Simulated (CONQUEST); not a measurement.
Write the native input for CONQUEST 1.3 that does the following.

| Item | Value |
| --- | --- |
| Task | single point |
| Functional | PBE |
| Potentials or basis | PseudoDojo NC PBE, SZP, grid cutoff 150 Ha |
| k mesh | 13 × 13 × 9 |
| Occupations | fermi-dirac, width 0.05 eV |
| Spin | no spin polarisation |
| Solver | diagonalisation |
| SCF tolerance | 1e-06 |

BN:

```
N B
1.0
     2.56397    0.00000    0.00000
     0.00000    2.56397    0.00000
     0.00000    0.00000    3.62600
N B
2 2
Direct
  0.00000 0.50000 0.75000
  0.50000 0.00000 0.25000
  0.00000 0.00000 0.00000
  0.50000 0.50000 0.50000
```

The cell is a database's computed one.

These files were run (other wordings do the same):

Conquest_input

```
IO.Title BN
IO.Coordinates coords.dat
IO.FractionalAtomicCoords T
IO.Iprint 2
IO.Iprint_init 1
General.NumberOfSpecies 2
General.PseudopotentialType hamann
AtomMove.TypeOfRun static
AtomMove.FullStress T
Grid.GridCutoff 150
DM.SolutionMethod diagon
Diag.MPMesh T
Diag.GammaCentred T
Diag.MPMeshX 13
Diag.MPMeshY 13
Diag.MPMeshZ 9
Diag.kT 0.00183747
minE.SCTolerance 1e-6
SC.MaxIters 100
IO.AtomChargeOutput T
%block ChemicalSpeciesLabel
1 14.010 N
2 10.810 B
%endblock
```

coords.dat

```
    4.8452022313     0.0000000000     0.0000000000
    0.0000000000     4.8452022313     0.0000000000
    0.0000000000     0.0000000000     6.8521507073
4
  0.0000000000   0.5000000000   0.7500000000 1 T T T
  0.5000000000   0.0000000000   0.2500000000 1 T T T
  0.0000000000   0.0000000000   0.0000000000 2 T T T
  0.5000000000   0.5000000000   0.5000000000 2 T T T
```

Potentials or basis: PseudoDojo NC PBE, SZP, grid cutoff 150 Ha.

Command:

```sh
$ OMP_NUM_THREADS=1 Conquest
```

It gave:

```json
{"Pressure": "11.5 GPa", "Band gap on the k mesh": "4.77 eV", "Mulliken charges": "N -0.47; B +0.47 e"}
```

Caveat: the atomic basis is small; Mulliken charges move with the basis; an odd mesh through Γ misses points on the zone boundary, where band edges often lie; the basis of atomic orbitals isn't converged, which shifts pressures, moduli and gaps; the run breaks the cell's symmetry a little.

Run time: 100 s on 1 thread of Intel(R) Xeon(R) Platinum 8488C (Sapphire Rapids) (shared host), peak memory 0.44 GiB.
